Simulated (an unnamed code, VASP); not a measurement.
## Two plane-wave programs on CaF2

```
CELL_PARAMETERS angstrom
3.74957 0.00000 0.00000
0.00000 3.74957 0.00000
0.00000 0.00000 3.02289
ATOMIC_POSITIONS crystal
Ca 0.00000 0.00000 0.50000
F 0.04000 0.50000 0.00000
F 0.54000 0.00000 0.00000
```

Change from the starting cell: all F atoms moved +0.150 Å, as atom 2 along Cartesian [1 0 0].

Alike in both runs: task single point; functional PBE; k mesh 6 × 6 × 8; occupations gaussian, width 0.05 eV; no spin polarisation.

|  | VASP | unnamed code |
| --- | --- | --- |
| version | VASP 6.6.1 | unnamed code |
| potentials or method | VASP PAW PBE potentials, release 64 (Ca_sv, F) | scalar-relativistic, plane waves, PAW |
| plane-wave cutoff (eV) | 520 | 420 |
| valence electrons in the cell | 24 | 24 |

The unnamed code gave:

| Property | Result |
| --- | --- |
| gap on the k mesh at the Fermi level (eV) | 5.25 |
| least direct gap on the mesh (eV) | 5.84 |
| pressure (GPa) | 0.5 |
| largest component of the traceless stress (GPa) | 0.78 |
| rms of the force components (eV/Å) | 0.163 |

Estimate VASP's values.

gap on the k mesh at the Fermi level (eV): 5.24; least direct gap on the mesh (eV): 5.83; pressure (GPa): 0.7; largest component of the traceless stress (GPa): 0.88; rms of the force components (eV/Å): 0.178.

Atom by atom the forces differ by 0.016 eV/Å (rms over components).

A k mesh can miss the band edges.
